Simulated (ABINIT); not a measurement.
Crystal: ScF3.

```
Sc F
1.0
     4.01245    0.00000    0.00000
     0.00000    4.01245    0.00000
     0.00000    0.00000    4.01245
Sc F
1 3
Cartesian
  0.0000 0.0000 0.0000
  0.0000 0.0000 2.0062
  0.0000 2.0062 0.0000
  2.0062 0.0000 0.0000
```

Base run:

```yaml
Program: ABINIT 10.8.3 (patched build)
Functional: AM05
Potentials_or_basis: JTH PAW PBE v2.0
Cutoff: 626 eV
k_mesh: 7 × 7 × 7
Occupations: fermi-dirac, width 0.05 eV
Spin: no spin polarisation
```

Its results: band gap on the k mesh 6.31 eV, indirect (least direct gap 6.81 eV); pressure 1.7 GPa.

Problem. After a change of settings the same cell gave: band gap on the k mesh 6.37 eV, indirect (least direct gap 6.86 eV); pressure 5.2 GPa. Which change was it?
A. functional from AM05 to LDA-PZ; potentials or basis from JTH PAW PBE v2.0 to JTH PAW LDA v2.0
B. functional from AM05 to PBEsol; k mesh from 7 × 7 × 7 to 9 × 9 × 9
C. functional from AM05 to PBEsol; k mesh from 7 × 7 × 7 to 4 × 4 × 4
D. functional from AM05 to BLYP

Solution. D.

BLYP binds less tightly than AM05, so the same cell stands under more pressure.

Caveats: the PAW data sets were made with another functional, which shifts forces and pressure a little; the atomic spheres overlap.

Runs at the PBE level aren't shown here.

Run times: 11 timed runs behind this (inputs of 4 atoms) took 28 s to 2.1 min of wall time each (median 1.7 min), on one thread of Arm Neoverse V2. Of these: PBEsol single point (4 runs), 28 s to 2.1 min each; LDA-PZ band structure, 82 s; AM05 band structure, 1.8 min; BLYP band structure, 1.9 min. The times give a sense of scale, and aren't a controlled comparison. The hosts were shared, so the times are rough.
